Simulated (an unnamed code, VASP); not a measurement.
## CsBr in VASP and in the unnamed code

```
CELL_PARAMETERS angstrom
4.28600 0.00000 0.00000
0.00000 4.28600 0.00000
0.00000 0.00000 4.28600
ATOMIC_POSITIONS crystal
Cs 0.00000 0.00000 0.00000
Br 0.50000 0.50000 0.50000
```

Alike in both runs: task single point; functional PBE; k mesh 4 × 4 × 4; occupations gaussian, width 0.1 eV; no spin polarisation.

|  | VASP | unnamed code |
| --- | --- | --- |
| version | VASP 6.6.1 | unnamed code |
| potentials or method | VASP PAW PBE potentials, release 64 (Cs_sv, Br) | scalar-relativistic, plane waves, PAW |
| plane-wave cutoff (eV) | 520 | 420 |
| valence electrons in the cell | 16 | 16 |

VASP gave:

```
gap on the k mesh at the Fermi level (eV) : 4.52
least direct gap on the mesh (eV)         : 4.52
pressure (GPa)                            : 1.1
```

**Question.** Which values does the unnamed code return?

**Answer.** gap on the k mesh at the Fermi level (eV): 4.53; least direct gap on the mesh (eV): 4.53; pressure (GPa): 1.1.

The functional is the same, so the differences come from potentials, cutoffs and numerics.

Caveats: spin-orbit coupling is left out, which moves the levels of the heavy elements. As with any semilocal functional, this PBE gap is likely too small.

How long it took:

- unnamed code: 1.3 s of wall time on 1 thread of an Arm Neoverse V1, started by `dft run input.yaml --threads 1 --pin off --max-ram 2560MiB --backend cpu --events-out ev --progress --plain --runs-dir out`.

Each time is that of a single run on a shared host, so it is rough. A run may also have computed things that aren't shown. The unnamed code was a development build.
